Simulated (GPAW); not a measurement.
# MnNi3 (Pm-3m) in GPAW: phonons with PBE

Aim: the phonons of MnNi3 with PBE.

All numbers are computed with GPAW 26.7.0; they aren't measurements. Logs are shortened: lines on timing, memory, paths and dates and some standing lists are left out, and cuts for length are marked. The log counts tension as positive stress, the text compression.

### 1 Starting point

The structure is cubic, space group Pm-3m (No. 221). Conventional cell: a = 3.593 Å, b = 3.593 Å, c = 3.593 Å, α = 90.00°, β = 90.00°, γ = 90.00°. Ni (site symmetry 4/mmm) is surrounded by 8 Ni at 2.54 Å and 4 Mn at 2.54 Å. Mn (site symmetry m-3m) is surrounded by 12 Ni at 2.54 Å.

### 2 Phonons, PBE, collinear spin, ferromagnetic start

The input, run.py:

```python
import json
import numpy as np
from ase import Atoms
from ase.constraints import FixSymmetry
from ase.io import read, write
from ase.optimize import BFGS
from phonopy import Phonopy
from phonopy.structure.atoms import PhonopyAtoms
from gpaw import GPAW, PW

atoms = read('POSCAR')
atoms.set_initial_magnetic_moments([1.0, 1.0, 1.0, 4.0])

calc = GPAW(mode=PW(510),
            xc='PBE',
            kpts={'size': (5, 5, 5), 'gamma': True},
            occupations={'name': 'fermi-dirac', 'width': 0.05},
            nbands=54,
            convergence={'density': 1e-06, 'eigenstates': 1e-09},
            maxiter=150,
            txt='gpaw.txt')
atoms.calc = calc
atoms.set_constraint(FixSymmetry(atoms))
BFGS(atoms, trajectory='relax.traj', logfile='-').run(fmax=0.005, steps=40)
atoms.set_constraint()
energy = atoms.get_potential_energy()
forces = atoms.get_forces()
stress = atoms.get_stress()
calc.write('gs.gpw')
write('result.traj', atoms)
print('Cell:', atoms.cell.cellpar().round(4))
print(atoms.get_scaled_positions().round(5))

def force_constants(scale):
    unit = PhonopyAtoms(symbols=atoms.get_chemical_symbols(), cell=atoms.cell[:] * scale**(1 / 3),
                        scaled_positions=atoms.get_scaled_positions(),
                        magnetic_moments=atoms.get_initial_magnetic_moments())
    ph = Phonopy(unit, supercell_matrix=np.diag([1, 1, 1]), primitive_matrix=np.eye(3), symprec=1e-4)
    ph.generate_displacements(distance=0.02)
    forces = []
    for i, sc in enumerate(ph.supercells_with_displacements):
        a = Atoms(sc.symbols, cell=sc.cell, scaled_positions=sc.scaled_positions, pbc=True,
                  magmoms=sc.magnetic_moments)
        c = GPAW(mode=PW(510),
                 xc='PBE',
                 kpts={'size': (5, 5, 5), 'gamma': True},
                 occupations={'name': 'fermi-dirac', 'width': 0.05},
                 nbands=54,
                 convergence={'density': 1e-06, 'eigenstates': 1e-09},
                 maxiter=150,
                 txt=f'disp-{scale:.3f}-{i:02d}.txt')
        a.calc = c
        f = a.get_forces()
        forces.append(f - f.mean(axis=0))
        print(f'displacement {i}: drift', f.mean(axis=0).round(5), flush=True)
    ph.forces = forces
    ph.produce_force_constants()
    ph.symmetrize_force_constants()
    return ph

qpoints = [[0.0, 0.0, 0.0]]
results = {}
for scale in [1.0]:
    ph = force_constants(scale)
    ph.run_qpoints(qpoints)
    nu = ph.qpoints.frequencies * 33.35641  # THz to cm^-1
    results[f'{scale:.3f}'] = nu.tolist()
    for qp, f in zip(qpoints, nu):
        print(scale, np.round(qp, 4), f.round(2))
json.dump(results, open('phonons.json', 'w'))
```

The input, POSCAR:

```
MnNi3
1.0
    3.5930000000      0.0000000000      0.0000000000
    0.0000000000      3.5930000000      0.0000000000
    0.0000000000      0.0000000000      3.5930000000
Ni Mn
3 1
Direct
    0.5000000000      0.5000000000      0.0000000000
    0.5000000000      0.0000000000      0.5000000000
    0.0000000000      0.5000000000      0.5000000000
    0.0000000000      0.0000000000      0.0000000000
```

Potentials or basis: GPAW PAW data sets (gpaw-data 1.2.1), pw.

Started as:

```sh
$ OMP_NUM_THREADS=1 python run.py
```

gpaw.txt:

```text
__  _  _
 | _ |_)|_||  |
 |__||  | ||/\| - 26.7.0

Input parameters:
  mode=PW(ecut=510.0),
  convergence={'density': 1e-06, 'eigenstates': 1e-09},
  kpts=MonkhorstPack(size=(5, 5, 5), gamma=True),
  maxiter=150,
  nbands=54,
  occupations=Occupations(name='fermi-dirac', width=0.05),
  xc=XC(name='PBE')

Diagonalizing LCAO Hamiltonian
Converting LCAO to pw mode
   .--------.
  /|        |
 * |        |
 |Ni        |
 | .-Ni-----.
 |/    Ni  /
 Mn-------*

Atoms  # Å, Bohr magnetons
|   | symbol |        x |        y |        z |    initial magnetic moments |
|---|--------|----------|----------|----------|-----------------------------|
| 0 |     Ni | 1.796500 | 1.796500 | 0.000000 | ( 0.0000,  0.0000,  1.0000) |
| 1 |     Ni | 1.796500 | 0.000000 | 1.796500 | ( 0.0000,  0.0000,  1.0000) |
| 2 |     Ni | 0.000000 | 1.796500 | 1.796500 | ( 0.0000,  0.0000,  1.0000) |
| 3 |     Mn | 0.000000 | 0.000000 | 0.000000 | ( 0.0000,  0.0000,  4.0000) |

Unit cell  # Å
| periodic |        x |        y |        z |  lengths |    angles |
|----------|----------|----------|----------|----------|-----------|
|      yes | 3.593000 | 0.000000 | 0.000000 | 3.593000 | 90.000000 |
|      yes | 0.000000 | 3.593000 | 0.000000 | 3.593000 | 90.000000 |
|      yes | 0.000000 | 0.000000 | 3.593000 | 3.593000 | 90.000000 |

Number of symmetries: 48
Symmetry operations  # r_c * U_cc + t_c -> r_c
|    | kind |            matrix            |
|----|------|------------------------------|
|  0 |  E   |  1, 0, 0,  0, 1, 0,  0, 0, 1 |
|  1 |  σ   |  1, 0, 0,  0, 1, 0,  0, 0,-1 |
|  2 |  σ   |  1, 0, 0,  0, 0, 1,  0, 1, 0 |
|  3 |  C4  |  1, 0, 0,  0, 0, 1,  0,-1, 0 |
|  4 |  C4  |  1, 0, 0,  0, 0,-1,  0, 1, 0 |
|  5 |  σ   |  1, 0, 0,  0, 0,-1,  0,-1, 0 |
|  6 |  σ   |  1, 0, 0,  0,-1, 0,  0, 0, 1 |
|  7 |  C2  |  1, 0, 0,  0,-1, 0,  0, 0,-1 |
|  8 |  σ   |  0, 1, 0,  1, 0, 0,  0, 0, 1 |
|  9 |  C2  |  0, 1, 0,  1, 0, 0,  0, 0,-1 |
| 10 |  C3  |  0, 1, 0,  0, 0, 1,  1, 0, 0 |
| 11 |  S6  |  0, 1, 0,  0, 0, 1, -1, 0, 0 |
| 12 |  S6  |  0, 1, 0,  0, 0,-1,  1, 0, 0 |
| 13 |  C3  |  0, 1, 0,  0, 0,-1, -1, 0, 0 |
| 14 |  C4  |  0, 1, 0, -1, 0, 0,  0, 0, 1 |
| 15 |  S4  |  0, 1, 0, -1, 0, 0,  0, 0,-1 |
| 16 |  C3  |  0, 0, 1,  1, 0, 0,  0, 1, 0 |
| 17 |  S6  |  0, 0, 1,  1, 0, 0,  0,-1, 0 |
| 18 |  σ   |  0, 0, 1,  0, 1, 0,  1, 0, 0 |
| 19 |  C4  |  0, 0, 1,  0, 1, 0, -1, 0, 0 |
| 20 |  C2  |  0, 0, 1,  0,-1, 0,  1, 0, 0 |
| 21 |  S4  |  0, 0, 1,  0,-1, 0, -1, 0, 0 |
| 22 |  S6  |  0, 0, 1, -1, 0, 0,  0, 1, 0 |
| 23 |  C3  |  0, 0, 1, -1, 0, 0,  0,-1, 0 |
| 24 |  S6  |  0, 0,-1,  1, 0, 0,  0, 1, 0 |
| 25 |  C3  |  0, 0,-1,  1, 0, 0,  0,-1, 0 |
| 26 |  C4  |  0, 0,-1,  0, 1, 0,  1, 0, 0 |
| 27 |  σ   |  0, 0,-1,  0, 1, 0, -1, 0, 0 |
| 28 |  S4  |  0, 0,-1,  0,-1, 0,  1, 0, 0 |
| 29 |  C2  |  0, 0,-1,  0,-1, 0, -1, 0, 0 |
| 30 |  C3  |  0, 0,-1, -1, 0, 0,  0, 1, 0 |
| 31 |  S6  |  0, 0,-1, -1, 0, 0,  0,-1, 0 |
| 32 |  C4  |  0,-1, 0,  1, 0, 0,  0, 0, 1 |
| 33 |  S4  |  0,-1, 0,  1, 0, 0,  0, 0,-1 |
| 34 |  S6  |  0,-1, 0,  0, 0, 1,  1, 0, 0 |
| 35 |  C3  |  0,-1, 0,  0, 0, 1, -1, 0, 0 |
| 36 |  C3  |  0,-1, 0,  0, 0,-1,  1, 0, 0 |
| 37 |  S6  |  0,-1, 0,  0, 0,-1, -1, 0, 0 |
| 38 |  σ   |  0,-1, 0, -1, 0, 0,  0, 0, 1 |
| 39 |  C2  |  0,-1, 0, -1, 0, 0,  0, 0,-1 |
| 40 |  σ   | -1, 0, 0,  0, 1, 0,  0, 0, 1 |
| 41 |  C2  | -1, 0, 0,  0, 1, 0,  0, 0,-1 |
| 42 |  C2  | -1, 0, 0,  0, 0, 1,  0, 1, 0 |
| 43 |  S4  | -1, 0, 0,  0, 0, 1,  0,-1, 0 |
| 44 |  S4  | -1, 0, 0,  0, 0,-1,  0, 1, 0 |
| 45 |  C2  | -1, 0, 0,  0, 0,-1,  0,-1, 0 |
| 46 |  C2  | -1, 0, 0,  0,-1, 0,  0, 0, 1 |
| 47 |  i   | -1, 0, 0,  0,-1, 0,  0, 0,-1 |

BZ-sampling:
  Number of BZ points: 125
  Number of IBZ points: 10

  Monkhorst-Pack size: [5, 5, 5]
  Monkhorst-Pack shift: [0, 0, 0]

K-points  # in reciprocal-cell coordinates
|   |                                coordinates |     weight |
|---|--------------------------------------------|------------|
| 0 | (  0.00000000,   0.00000000,   0.00000000) | 0.00800000 |
| 1 | (  0.20000000,   0.00000000,   0.00000000) | 0.04800000 |
| 2 | (  0.20000000,   0.20000000,   0.00000000) | 0.09600000 |
| 3 | (  0.20000000,   0.20000000,   0.20000000) | 0.06400000 |
| 4 | (  0.40000000,   0.00000000,   0.00000000) | 0.04800000 |
| 5 | (  0.40000000,   0.20000000,   0.00000000) | 0.19200000 |
| 6 | (  0.40000000,   0.20000000,   0.20000000) | 0.19200000 |
| 7 | (  0.40000000,   0.40000000,   0.00000000) | 0.09600000 |
| 8 | (  0.40000000,   0.40000000,   0.20000000) | 0.19200000 |
| 9 | (  0.40000000,   0.40000000,   0.40000000) | 0.06400000 |

Plane wave coefficients: 1233
Cutoff: 510.0 eV

Spin-components: 2 (collinear spins)
Bands:           54
Projectors:      24
Spin-degeneracy: 1
Datatype:        complex128

Parallelization:
  kpt:    1
  domain: 1
  band:   1

Density:
  Valence electrons: 63.0
  Components: 2
  Grid points: [20 20 20]
  Charge: 0.0  # |e|

Potential:
  Grid points: [20 20 20]

species:
  Ni:
    name:    Nickel
    Z:       28.0
    valence: 16
    core:    12
    charge:  0.0  # [|e|]
    compensation charges:
      type: gauss
      rc: 0.36  # [Å]
      lmax: 2
    cutoffs:
      filter: 2.14  # [Å]
      core: 1.98  # [Å]
    projectors
    | kind |    occ | energy [eV] | rcut [Å] |
    |------|--------|-------------|----------|
    |   4s |  2.000 |      -5.642 |    1.164 |
    |   3p |  6.000 |     -71.394 |    1.207 |
    |   4p |  0.000 |      -1.226 |    1.207 |
    |   3d |  8.000 |      -8.875 |    1.138 |
    |    s |        |      21.570 |    1.164 |
    |    d |        |      18.337 |    1.138 |

    Using partial waves for Ni as LCAO basis

  Mn:
    name:    Manganese
    Z:       25.0
    valence: 15
    core:    10
    charge:  0.0  # [|e|]
    compensation charges:
      type: gauss
      rc: 0.38  # [Å]
      lmax: 2
    cutoffs:
      filter: 2.14  # [Å]
      core: 0.86  # [Å]
    projectors
    | kind |    occ | energy [eV] | rcut [Å] |
    |------|--------|-------------|----------|
    |   3s |  2.000 |     -85.859 |    1.275 |
    |   4s |  2.000 |      -5.106 |    1.275 |
    |   3p |  6.000 |     -54.597 |    1.281 |
    |   4p |  0.000 |      -1.371 |    1.281 |
    |   3d |  5.000 |      -6.771 |    1.138 |
    |    d |        |      20.441 |    1.138 |

    Using partial waves for Mn as LCAO basis

Reference energy: -155618.083415  # eV

eigensolver:
  PPCG
  Converge bands: occupied
  niter=2

density mixing:
  MSR1-Mixer
  Pratt-step length: 0.05
  Maximum mixing coefficient: 0.75
  Old densities: 10
  SVD Regularization: 0.005
  Good broyden scale: 1.0
  Trust region scale: 1.0
  Backstep threshold: 4.0
  History deletion threshold: 6.0
  Fourier metric: weight=20.0, sigma=0.015

occupation numbers:
  Fermi-Dirac:
    width: 0.0500  # eV

poisson solver:
  ecut: 4080.0  # eV

xc functional:
  name: PBE with 2 nearest neighbor stencil

convergence criteria:
- Maximum integral of absolute [dens]ity change: 1e-06 electrons / valence electron
- Maximum integral of absolute [eigenst]ate change: 1e-09 eV^2 / valence electron
- Maximum [total energy] change in last 3 cyles: 0.0005 eV / valence electron
maximum number of iterations: 150

SCF iterations
|iter     | |      energy | eigst |  dens |  magmom |
|---------|-|-------------|-------|-------|---------|
|iter:   1| |  -31.630471 | +0.50 |       |  +7.0087|
|iter:   2| |  -31.515171 | -1.45 | -1.16 |  +6.8992|
|iter:   3| |  -31.574372 | -3.13 | -1.44 |  +6.7732|
|iter:   4| |  -31.979020 | -2.09 | -1.49 |  +5.5041|
|iter:   5| |  -31.979738 | -3.06 | -2.05 |  +5.2243|
|iter:   6| |  -31.976231c| -3.99 | -2.40 |  +5.3331|
|iter:   7| |  -31.979358c| -4.07 | -2.40 |  +5.1407|
|iter:   8| |  -31.979429c| -5.33 | -2.91 |  +5.0853|
|iter:   9| |  -31.979486c| -5.86 | -3.32 |  +5.0757|
|iter:  10| |  -31.979426c| -6.42 | -3.59 |  +5.0694|
|iter:  11| |  -31.979406c| -7.20 | -4.00 |  +5.0701|
|iter:  12| |  -31.979379c| -7.17 | -4.25 |  +5.0699|
|iter:  13| |  -31.979377c| -8.85 | -4.56 |  +5.0696|
|iter:  14| |  -31.979379c| -8.76 | -5.02 |  +5.0694|
|iter:  15| |  -31.979379c| -9.25c| -5.69 |  +5.0694|
|iter:  16| |  -31.979379c|-10.43c| -6.44c|  +5.0694|

Converged in 16 steps
Energy contributions relative to reference atoms: (reference = -155618.083415)

Energy contributions:
  Kinetic:          20.405511
  Coulomb:         -14.776341
  Zero:              0.468111
  External:          0.000000
  Xc:              -38.060730
  Entropy:          -0.031860
  Spinorbit:         0.000000
  ----------------------------
  Free energy:     -31.995309
  Extrapolated:    -31.979379

dipole moment: (-15.469950, -15.469950, -15.469950)  # |e|*Ang

Total magnetic moment: (0.000000, 0.000000, 5.069404)

Local magnetic moments
|        x |        y |        z |
|----------|----------|----------|
| 0.000000 | 0.000000 | 0.636353 |  # Ni   0
| 0.000000 | 0.000000 | 0.636353 |  # Ni   1
| 0.000000 | 0.000000 | 0.636353 |  # Ni   2
| 0.000000 | 0.000000 | 3.196669 |  # Mn   3

Fermi level: 8.297
Eigenvalues  # (at kpt = [0.000, 0.000, 0.000])
| band index |      eig [eV] | occ [0-1] |      eig [eV] | occ [0-1] |
|------------|---------------|-----------|---------------|-----------|
|          0 |       -72.180 |     1.000 |       -68.596 |     1.000 |
|        ... |               |           |               |           |
|         20 |         6.035 |     1.000 |         6.981 |     1.000 |
|         21 |         6.035 |     1.000 |         6.981 |     1.000 |
|         22 |         6.035 |     1.000 |         6.981 |     1.000 |
|         23 |         7.149 |     1.000 |         7.892 |     1.000 |
|         24 |         7.149 |     1.000 |         7.892 |     1.000 |
|         25 |         7.635 |     1.000 |         8.500 |     0.017 |
[... 8 lines left out ...]
|         34 |        10.610 |     0.000 |        10.803 |     0.000 |
|         35 |        10.610 |     0.000 |        10.803 |     0.000 |
|        ... |               |           |               |           |
|         53 |        34.546 |     0.000 |        34.791 |     0.000 |

No gap
No difference between direct/indirect transitions

Forces  # eV/Ang
|        x |        y |        z |
|----------|----------|----------|
| -0.00000 | -0.00000 | -0.00000 |  # Ni   0
|  0.00000 | -0.00000 |  0.00000 |  # Ni   1
| -0.00000 |  0.00000 |  0.00000 |  # Ni   2
|  0.00000 |  0.00000 |  0.00000 |  # Mn   3

Stress tensor  # eV/Ang^3
|         x |         y |        z |
|-----------|-----------|----------|
|  0.015990 | -0.000000 | 0.000000 |
| -0.000000 |  0.015990 | 0.000000 |
|  0.000000 |  0.000000 | 0.015990 |

# Writing to gs.gpw (mode='')
```

It took 4.1 min on 1 thread of Intel Xeon Platinum 8259CL at 2.50GHz (Skylake/Cascade Lake), shared host; peak memory 0.34 GiB.

What came out:

```
Free energy                   : -31.9953 eV
Pressure after relaxing       : -2.6 GPa
Band gap on the k mesh        : none (metal or under the smearing width)
Net moment                    : 5.07 μB per cell
Site moments                  : Ni +0.64; Mn +3.20 μB
Highest phonon frequency at Γ : 276 cm⁻¹
```

Final structure:
```
CELL_PARAMETERS angstrom
3.59300 0.00000 0.00000
0.00000 3.59300 0.00000
0.00000 0.00000 3.59300
ATOMIC_POSITIONS crystal
Ni 0.50000 0.50000 0.00000
Ni 0.50000 0.00000 0.50000
Ni 0.00000 0.50000 0.50000
Mn 0.00000 0.00000 0.00000
```

Phonon frequencies in cm⁻¹ (negative: imaginary):
```csv
q point,frequencies
"(0.000, 0.000, 0.000)",0 0 0 200 200 200 201 201 201 276 276 276
```

Caveat: the cutoff is short for stress and forces, so pressures can be off by a GPa or more; the stock nickel data set gives pressures a few GPa off other programs.
